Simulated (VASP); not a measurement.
TiPd3:

```
CELL_PARAMETERS angstrom
3.89766 0.00000 0.00000
0.00000 3.89766 0.00000
0.00000 0.00000 3.89766
ATOMIC_POSITIONS crystal
Ti 0.00000 0.00000 0.00000
Pd 0.00000 0.50000 0.50000
Pd 0.50000 0.00000 0.50000
Pd 0.50000 0.50000 0.00000
```

The cell comes from a database or a generator and needn't be the stable form of this composition.

```yaml
Program: VASP 6.6.1
Task: relaxation of cell and atoms
Functional: PBE
Potentials_or_basis: VASP PAW PBE potentials, release 64 (Ti_sv, Pd)
Cutoff: 600 eV
k_mesh: 4 × 4 × 4
Occupations: gaussian, width 0.1 eV
Spin: no spin polarisation
```

At the start: pressure 4.0 GPa; volume 14.80 Å³/atom.

Question: Where does the relaxation end?

Answer: Over 3 steps the energy falls by 3.8 meV/atom and the volume is 15.12 Å³/atom (+2.1 %); space group Pm-3m (No. 221, to 0.05 Å).

The path:
| step | energy change (eV) | largest force (eV/Å) | pressure (GPa) | volume (Å³) |
| --- | --- | --- | --- | --- |
| 1 | 0.0000 | 0.0000 | 4.00 | 59.21 |
| 2 | 0.0180 | 0.0000 | -5.27 | 62.43 |
| 3 | -0.0154 | 0.0000 | -0.03 | 60.48 |

Final structure:
```yaml
crystal:
  lattice:
    - [3.92532, 0.00000, 0.00000]
    - [0.00000, 3.92532, 0.00000]
    - [0.00000, 0.00000, 3.92532]
  atoms:
    - { symbol: Ti, position: [0.00000, 0.00000, 0.00000] }
    - { symbol: Pd, position: [0.00000, 0.50000, 0.50000] }
    - { symbol: Pd, position: [0.50000, 0.00000, 0.50000] }
    - { symbol: Pd, position: [0.50000, 0.50000, 0.00000] }
```

Caveat: the k mesh is coarse (spacing up to 0.40 Å⁻¹), so the values aren't converged.

Time and hardware: the PBE cell relaxation behind this (4 atoms in its input) needed 78 s on one MPI rank of Intel Xeon Platinum 8488C (Sapphire Rapids). Command: `mpirun -np 1 vasp_std > vasp.out`. The host was shared, so the time is rough.
